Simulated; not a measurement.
GaSe: the effect of functional

Crystal: GaSe.

```xyz
8
Lattice="3.7420 0.0000 0.0000 -1.8710 3.2407 0.0000 0.0000 0.0000 15.9190" Properties=species:S:1:pos:R:3 pbc="T T T"
Se    1.8710    1.0802    6.3676
Se    0.0000    2.1604   14.3271
Se    1.8710    1.0802    1.5919
Se    0.0000    2.1604    9.5514
Ga    1.8710    1.0802   13.1013
Ga    0.0000    2.1604    5.1418
Ga    1.8710    1.0802   10.7772
Ga    0.0000    2.1604    2.8177
```

Alike in all runs:

| Quantity | Value |
| --- | --- |
| Program | unnamed code |
| Task | band structure |
| Potentials or basis | built-in PAW |
| Cutoff | 420 eV (not typed: the program's choice for these potentials) |
| k mesh | 6 × 6 × 2 |
| Occupations | fermi-dirac, width 0.05 eV |
| Spin | no spin polarisation |

```tsv
functional	gap on the mesh (eV)	pressure (GPa)	largest force (eV/Å)
LDA	?	?	?
PBEsol	1.11	0.1	1.24
RPBE	1.36	5.0	1.26
revPBE	1.32	4.5	1.26
BLYP	1.16	6.3	1.22
```

Q: What does the run with functional LDA give?

A: gap on the mesh 0.98 eV; pressure -1.8 GPa; largest force 1.23 eV/Å.

Caveats: the PAW data sets come from PBE, with cores solved anew for the run's functional, which leaves a small shift of forces and pressure; forces of over 1 eV/Å show positions far from the minimum, so gaps and moduli don't describe the material at rest; this functional lacks dispersion, which binds the layers, so the pressure and a relaxed spacing across them are unreliable (some runs).

Runs at the PBE level aren't shown here.

Wall times with 8 atoms in the input: PBEsol band structure, 11 s; BLYP band structure, 11 s; RPBE band structure, 11 s; LDA band structure, 19 s; revPBE band structure, 20 s. They ran on 4 threads of Arm Neoverse V2. Launch command: `dft run input.yaml --threads 4 --pin off --max-ram 11264MiB --backend cpu --events-out ev --progress --plain --runs-dir out`. This isn't a like-for-like benchmark. The hosts were shared, so the times are rough. The program was a development build.
